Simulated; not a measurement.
HfNBr (R-3m) from a database of computed structures at its r2SCAN+rVV10 geometry, run at 3 levels of theory. (Simulation; no magnetic order is allowed.)

The PBE+SOC input:
```yaml
crystal:
  lattice:
    - [1.801315122, 1.0399897706, 9.7809283296]
    - [-1.801315122, 1.0399897706, 9.7809283296]
    - [0.0, -2.0799795411, 9.7809283296]
  atoms:
    - { symbol: Hf, position: [0.2106630174, 0.2106630174, 0.2106630174] }
    - { symbol: Hf, position: [0.7893369826, 0.7893369826, 0.7893369826] }
    - { symbol: Br, position: [0.3887363083, 0.3887363083, 0.3887363083] }
    - { symbol: Br, position: [0.6112636917, 0.6112636917, 0.6112636917] }
    - { symbol: "N", position: [0.1373410338, 0.1373410338, 0.1373410338] }
    - { symbol: "N", position: [0.8626589662, 0.8626589662, 0.8626589662] }
kpoints:
  mp_grid: { grid: [8, 8, 8] }
  band_path:
    path:
      - [0.0, 0.0, 0.0]
      - [0.5, 0.5, 0.5]
      - [0.8257961909, 0.1742038091, 0.5]
      - [0.5, -0.1742038091, 0.1742038091]
      - [0.5, 0.0, 0.0]
      - [0.3371019046, -0.3371019046, 0.0]
      - [0.6628980954, 0.0, 0.3371019046]
      - [0.5, 0.0, 0.5]
      - [-0.072917, 0.252604, -0.40625]
      - [0.5, -0.1567834282, 0.1567834282]
    npoints: 1
hamiltonian:
  xc: pbe
scf:
  occupations: { method: fixed }
  n_extra_bands: 10
magnetization:
  noncollinear: true
  spin_orbit: true
output:
  forces: true
  stress: true
  eigenvalues: true
```

Main results, then, where recorded, the levels near the gap in eV from the Fermi energy (columns number the bands from 0), one row a point of the path (Γ, T, H₂, H₀, L, S₀, S₂, F, (-0.073, 0.253, -0.406), H₀–L (0.10)):
```
Crystal: 6 atoms, lattice volume = 109.939 Å³
Symmetry: 12 space group operations + 12 with time reversal
Magnetic group: BNS 166.98 (UNI 1328)
```
```
Basis set: ecut = 420 eV, 2121 PW (Γ), FFT grids on a1−a3, a2−a3, a3
k-points: 65 of 512
SCF 1 converged in 11 iterations: F = -37824.865421 eV  dr2 = 5.93e-8
Free energy (F): -37824.865421 eV
Fermi energy:    10.933077 eV
--- Forces (eV/Å), atoms counted from 1 ---
  atom   1  Hf      0.00000      0.00000      0.07371
  atom   2  Hf      0.00000      0.00000    -0.07371
  atom   3  Br      0.00000      0.00000    -0.08214
  atom   4  Br      0.00000      0.00000      0.08214
  atom   5  N       0.00000      0.00000    -0.08855
  atom   6  N       0.00000      0.00000      0.08855
--- Stress (GPa, compression-positive) ---
        3.152772       0.000000       0.000000
        0.000000       3.152772       0.000000
        0.000000       0.000000       3.332549
  P = ⅓ Tr σ = 3.2127 GPa (32.127 kbar)
```
```tsv
band_68	band_69	band_70	band_71	band_72	band_73	band_74	band_75	band_76	band_77	band_78	band_79	band_80	band_81
-0.993	-0.993	-0.623	-0.623	-0.607	-0.607	0.000	0.000	2.979	2.979	3.097	3.097	3.340	3.340
-0.877	-0.877	-0.715	-0.715	-0.511	-0.511	-0.485	-0.485	2.974	2.974	3.093	3.093	3.369	3.369
-2.478	-2.478	-1.693	-1.693	-1.586	-1.586	-0.598	-0.598	1.807	1.807	3.064	3.064	4.497	4.497
-2.478	-2.478	-1.693	-1.693	-1.586	-1.586	-0.598	-0.598	1.807	1.807	3.064	3.064	4.497	4.497
-1.845	-1.845	-1.495	-1.495	-1.136	-1.136	-1.016	-1.016	2.993	2.993	3.753	3.753	4.073	4.073
-2.465	-2.465	-1.703	-1.703	-1.577	-1.577	-0.596	-0.596	1.802	1.802	3.062	3.062	4.484	4.484
-2.465	-2.465	-1.703	-1.703	-1.577	-1.577	-0.596	-0.596	1.802	1.802	3.062	3.062	4.484	4.484
-1.843	-1.843	-1.585	-1.585	-1.108	-1.108	-0.852	-0.852	3.019	3.019	3.717	3.717	4.160	4.160
-2.477	-2.477	-1.741	-1.741	-1.545	-1.545	-0.596	-0.596	1.796	1.796	3.066	3.066	4.468	4.468
-2.475	-2.475	-1.766	-1.766	-1.521	-1.521	-0.598	-0.598	1.798	1.798	3.073	3.073	4.462	4.462
```

PBE+SOC gives an indirect gap of 1.80 eV, from Γ to k = (-0.073, 0.253, -0.406); the least direct gap is 2.39 eV at k = (-0.073, 0.253, -0.406).

r2SCAN. Against the first input these blocks differ (the band path and keys that only write files left aside):
```yaml
hamiltonian:
  xc: r2scan
scf:
  occupations: { method: fixed }
  n_extra_bands: 5
```
(magnetization left out)

```
Basis set: ecut = 500 eV, 2843 PW (Γ), FFT grids on a1−a3, a2−a3, a3
k-points: 65 of 512
SCF 1 converged in 8 iterations: F = -37832.904383 eV  dr2 = 9.12e-9
Free energy (F): -37832.904383 eV
Fermi energy:    10.635205 eV
--- Forces (eV/Å), atoms counted from 1 ---
  atom   1  Hf      0.00000      0.00000      0.00268
  atom   2  Hf      0.00000      0.00000    -0.00268
  atom   3  Br      0.00000      0.00000      0.00473
  atom   4  Br      0.00000      0.00000    -0.00473
  atom   5  N       0.00000      0.00000      0.00132
  atom   6  N       0.00000      0.00000    -0.00132
--- Stress (GPa, compression-positive) ---
        1.260410       0.000000       0.000000
        0.000000       1.260410       0.000000
        0.000000       0.000000       1.165375
  P = ⅓ Tr σ = 1.2287 GPa (12.287 kbar)
```
```tsv
band_34	band_35	band_36	band_37	band_38	band_39	band_40
-0.841	-0.837	-0.837	0.000	3.469	3.469	3.737
-0.927	-0.747	-0.747	-0.452	3.464	3.464	3.774
-2.581	-1.719	-1.667	-0.631	2.144	3.424	4.941
-2.581	-1.719	-1.667	-0.631	2.144	3.424	4.941
-1.833	-1.596	-1.146	-1.084	3.419	4.201	4.433
-2.551	-1.737	-1.653	-0.629	2.138	3.422	4.928
-2.551	-1.737	-1.653	-0.629	2.138	3.422	4.928
-1.905	-1.679	-1.141	-0.901	3.448	4.166	4.536
-2.572	-1.785	-1.609	-0.628	2.133	3.425	4.911
-2.579	-1.813	-1.582	-0.631	2.135	3.432	4.904
```

r2SCAN gives an indirect gap of 2.13 eV, from Γ to k = (-0.073, 0.253, -0.406); the least direct gap is 2.76 eV at k = (-0.073, 0.253, -0.406). The mean pressure is +1.23 GPa (compression positive), so r2SCAN would enlarge the cell's volume.

Question: In the first input these blocks are replaced (the band path and keys that only write files left aside):
```yaml
crystal:
  # lattice and atoms as above
  host: atoms
kpoints:
  mp_grid: { grid: [6, 6, 6] }
hamiltonian:
  xc:
    exchange: pbe
    correlation: pbe
    exx: { coeff: inverse_dielectric }
scf:
  occupations: { method: fixed }
  n_extra_bands: 5
```
(magnetization left out)
What comes out?

Answer:
```
ε∞ on k-mesh 4×4×4 of a primitive cell: xx 6.1864, yy 6.1864, zz 4.7481; 3/Tr ε∞, of that cell with its empty space = 0.17522357493461488
Basis set: ecut = 420 eV, 2121 PW (Γ), FFT grids on a1−a3, a2−a3, a3
k-points: 32 of 216
SCF 1 stopped early in 4 iterations: F = -37786.902660 eV  dr2 = 3.29e-4
SCF 2 stopped early in 8 iterations: F = -37786.854680 eV  dr2 = 2.95e-6
hybrid outer 1: dexx = +1.803e-2 eV, tail = 5.16e-4 eV
SCF 3 converged in 6 iterations: F = -37786.854664 eV  dr2 = 2.72e-10
hybrid outer 2: dexx = +1.156e-6 eV, tail = 5.66e-8 eV, Δε = 5.26e-3 eV, ΔF = 1.55e-2 eV/Å
SCF 4 converged in 2 iterations: F = -37786.854664 eV  dr2 = 1.61e-10
hybrid outer 3: dexx = +7.838e-10 eV, tail = 4.39e-10 eV, Δε = 4.81e-5 eV, ΔF = 1.98e-4 eV/Å
Free energy (F): -37786.854664 eV
Fermi energy:    10.202717 eV
--- Forces (eV/Å), atoms counted from 1 ---
  atom   1  Hf      0.00000      0.00000    -0.00013
  atom   2  Hf      0.00000      0.00000      0.00013
  atom   3  Br      0.00000      0.00000      0.00957
  atom   4  Br      0.00000      0.00000    -0.00957
  atom   5  N       0.00000      0.00000    -0.02261
  atom   6  N       0.00000      0.00000      0.02261
--- Stress (GPa, compression-positive) ---
        1.797234       0.000000       0.000000
        0.000000       1.797234       0.000000
        0.000000       0.000000       1.853938
  P = ⅓ Tr σ = 1.8161 GPa (18.161 kbar)
```
```tsv
band_34	band_35	band_36	band_37	band_38	band_39	band_40
-0.845	-0.839	-0.839	0.000	4.383	4.383	4.470
-0.934	-0.747	-0.747	-0.500	4.378	4.378	4.503
-2.697	-1.811	-1.751	-0.686	3.002	4.327	5.878
-2.697	-1.811	-1.751	-0.686	3.002	4.327	5.878
-1.887	-1.652	-1.202	-1.155	4.258	5.189	5.378
-2.663	-1.828	-1.736	-0.684	2.996	4.326	5.862
-2.663	-1.828	-1.736	-0.684	2.996	4.326	5.862
-1.965	-1.741	-1.195	-0.946	4.286	5.149	5.478
-2.681	-1.878	-1.691	-0.683	2.990	4.330	5.844
-2.685	-1.908	-1.663	-0.685	2.992	4.337	5.838
```
With DDH-PBE0 the valence top lies at Γ and the conduction bottom at k = (-0.073, 0.253, -0.406), 2.99 eV higher; the smallest vertical gap, at k = (-0.073, 0.253, -0.406), is 3.67 eV. With the atoms held, the mean pressure is +1.8 GPa (compression positive). The stress of a hybrid is loosely converged here.

The hybrids run on coarser meshes, which limits their stresses and small splittings of levels.

Totals of different functionals, or with and without spin-orbit coupling, can't be compared.

Only the levels marked +SOC include spin-orbit coupling.

Cost: 7 timed runs behind this (inputs of 6 atoms) needed 7.6 s to 6.7 min of wall time each (median 46 s), on 4 threads of Arm Neoverse V2. Among them: PBE band structure, 7.6 s; r2SCAN single point, 11 s; r2SCAN+rVV10 relaxation, 58 s. Launch command: `dft run input.yaml --threads 4 --pin off --max-ram 5529MiB --backend cpu --events-out ev --progress --plain --runs-dir out`. The times give a sense of scale, and aren't a controlled comparison. The machines were shared, and the program was a development build.
